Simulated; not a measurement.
# EuAl9Co2: a single-point run

The task is a single-point run on EuAl9Co2. The structure is shown as the input types it.

Method: DFT PBE, scalar-relativistic, plane waves, PAW; settings changed (as first typed).

## Step 1: The structure to begin with

It takes space group P1 (No. 1, triclinic). The conventional cell has a = 5.946 Å, b = 5.946 Å, c = 5.946 Å, α = 90.00°, β = 90.00°, γ = 90.00°. Al (site symmetry 1) is surrounded by 2 Co at 2.35 to 2.58 Å. Al (site symmetry 1) is surrounded by 1 Co at 2.29 Å and 6 Al at 2.56 to 2.73 Å. Al (site symmetry 1) is surrounded by 1 Co at 2.33 Å and 5 Al at 2.57 to 2.80 Å. Al (site symmetry 1) is surrounded by 2 Co at 2.41 to 2.65 Å and 5 Al at 2.73 to 2.91 Å. Al (site symmetry 1) has 1 Co at 2.37 Å and 8 Al at 2.58 to 3.22 Å and 1 Eu at 2.95 Å in its first shell of neighbours. Around Al (site symmetry 1) lie 1 Co at 2.45 Å and 6 Al at 2.56 to 2.80 Å. Al (site symmetry 1) has 2 Co at 2.47 to 2.52 Å and 6 Al at 2.58 to 2.99 Å in its first shell of neighbours. Al (site symmetry 1) is surrounded by 1 Co at 2.40 Å and 6 Al at 2.57 to 2.80 Å. Only part of the 12 independent sites is listed.

Coordinates:

```cif
data_structure
_symmetry_space_group_name_H-M 'P 1'
_symmetry_Int_Tables_number 1
_cell_length_a 5.9461
_cell_length_b 5.9461
_cell_length_c 5.9461
_cell_angle_alpha 90.000
_cell_angle_beta 90.000
_cell_angle_gamma 90.000
_cell_volume 210.23
loop_
_atom_site_label
_atom_site_type_symbol
_atom_site_fract_x
_atom_site_fract_y
_atom_site_fract_z
_atom_site_occupancy
Al1 Al 0.96177 0.74036 0.65212 1
Al2 Al 0.08723 0.12197 0.43268 1
Al3 Al 0.33858 0.97623 0.78416 1
Al4 Al 0.74493 0.42510 0.38624 1
Al5 Al 0.34208 0.48819 0.86420 1
Al6 Al 0.28403 0.50458 0.40246 1
Al7 Al 0.63890 0.75193 0.03753 1
Al8 Al 0.43220 0.15476 0.16661 1
Al9 Al 0.07052 0.79657 0.12657 1
Co1 Co 0.73455 0.98028 0.37033 1
Co2 Co 0.56990 0.70581 0.62108 1
Eu1 Eu 0.90258 0.26114 0.91011 1
```

## Step 2: Input and run

input.yaml reads:

```yaml
crystal:
  lattice:
    - [5.9461018113, 0.0, 0.0]
    - [0.0, 5.9461018113, 0.0]
    - [0.0, 0.0, 5.9461018113]
  atoms:
    - { symbol: Al, position: [-0.0382313205, 0.7403561149, 0.652118965] }
    - { symbol: Al, position: [0.0872336044, 0.121970632, 0.4326830068] }
    - { symbol: Al, position: [0.3385800027, -0.0237696546, 0.7841566787] }
    - { symbol: Al, position: [0.7449297481, 0.4250960075, 0.3862441239] }
    - { symbol: Al, position: [0.3420826643, 0.4881942947, 0.8642049013] }
    - { symbol: Al, position: [0.2840333999, 0.5045827653, 0.4024635184] }
    - { symbol: Al, position: [0.6389013987, 0.7519283141, 0.0375335293] }
    - { symbol: Al, position: [0.4322015187, 0.1547584215, 0.1666094807] }
    - { symbol: Al, position: [0.0705173731, 0.7965697355, 0.1265746238] }
    - { symbol: Co, position: [0.7345531433, -0.0197212999, 0.3703325451], spin: 1.13 }
    - { symbol: Co, position: [0.5699010145, 0.7058063748, 0.6210769232], spin: 0.28 }
    - { symbol: Eu, position: [0.9025798491, 0.2611430815, 0.9101102577], spin: 7.27 }
basis:
  ecutwfc: "50 eV"
kpoints:
  mp_grid: { grid: [2, 2, 2] }
hamiltonian:
  xc: pbe
scf:
  occupations: { method: gaussian, width: 0.05 }
  lower_state_search: "off"
  max_iter: 60
output:
  forces: true
  eigenvalues: true
  stress: true
magnetization:
  spin_polarized: true
```

Run with:

```sh
> dft run input.yaml --threads 8 --pin off --max-ram 14336MiB --backend cpu --events-out ev --progress --plain --runs-dir out
```

What happens when this is run?

The run converged and reported no error, with warnings (cutoff below recommended, seeded moment not kept). It gives a pressure of 41 GPa and a largest force of 36.5 eV/Å, which is large; a structure far from rest gives such values too, whatever the setting.

In the input, basis.ecutwfc is 50 eV. The cutoff lies far under what these potentials need. The potentials' recommended cutoff is 420 eV.

The test: set basis.ecutwfc to 420.

Time and hardware: of two timed runs behind this (inputs of 12 atoms), the shorter took 0.86 s of wall time and the longer 36 s, on 8 threads of Arm Neoverse V1. Among them: PBE single point, 36 s. The hosts were shared, so the times are rough. The program was a development build.
